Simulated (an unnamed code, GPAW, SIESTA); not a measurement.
**CrSBr: 3 runs at one level of theory**

```
CELL_PARAMETERS angstrom
3.54046 0.00000 0.00000
0.00000 4.75547 0.00000
0.00000 0.00000 8.39404
ATOMIC_POSITIONS crystal
Br 0.50820 0.50590 0.33867
Br 0.00388 0.99245 0.66283
Cr 0.99330 0.49263 0.12953
Cr 0.48128 0.98669 0.87559
S 0.99006 0.98947 0.07144
S 0.50438 0.49998 0.93169
```

The cell is a database's computed one, not the measured one.

Atoms were shifted at random by some hundredths of an Å from the given cell, which wasn't relaxed again for these runs.

Alike in all runs: task single point; functional PBEsol; k mesh 8 × 6 × 3; occupations fermi-dirac, width 0.05 eV; collinear spin, ferromagnetic start; no spin-orbit coupling. Pressure is positive in compression and, in plane waves, holds the error of the finite cutoff.

```tsv
program and potentials	plane-wave cutoff (eV)	notes	pressure (GPa)	net moment per atom (μB)	largest force (eV/Å)
SIESTA, files PseudoDojo sr-pbesol-0.4.1-standard, DZP (energy shift 0.003 Ry; two zetas on semicore shells)	-	atomic basis; 9 valence electrons an atom on average	-3.18	1.00	0.816
unnamed code, all-electron LAPW, scalar-relativistic	-	-	-3.38	1.00	0.800
GPAW, PAW data sets generated for this functional	600	6.33 valence electrons an atom on average	-3.08	1.00	0.799
```

Force on atom 3 (Cr), eV/Å:

| program and potentials | x | y | z |
| --- | --- | --- | --- |
| SIESTA, files PseudoDojo sr-pbesol-0.4.1-standard, DZP (energy shift 0.003 Ry; two zetas on semicore shells) | 0.348 | 0.058 | -0.736 |
| unnamed code, all-electron LAPW, scalar-relativistic | 0.338 | 0.061 | -0.722 |
| GPAW, PAW data sets generated for this functional | 0.355 | 0.054 | -0.714 |

The pressure spans -3.38 (unnamed code, all-electron LAPW, scalar-relativistic) to -3.08 GPa (GPAW, PAW data sets generated for this functional), with all-electron results at -3.38. All agree on the net moment per atom. The state is the one that the start led to, which needn't be the lowest. Rows in atomic bases carry the error of their basis and grid, which can be large.

The functional is the same throughout but for its coding, so the spread measures potentials, basis and numerics; runs on potential files found faulty are left out.

Wall time with 6 atoms in the input: PBEsol single point in the unnamed code, 16 min on 4 threads of AMD EPYC 7571. The hosts were shared, and the unnamed code was a development build.
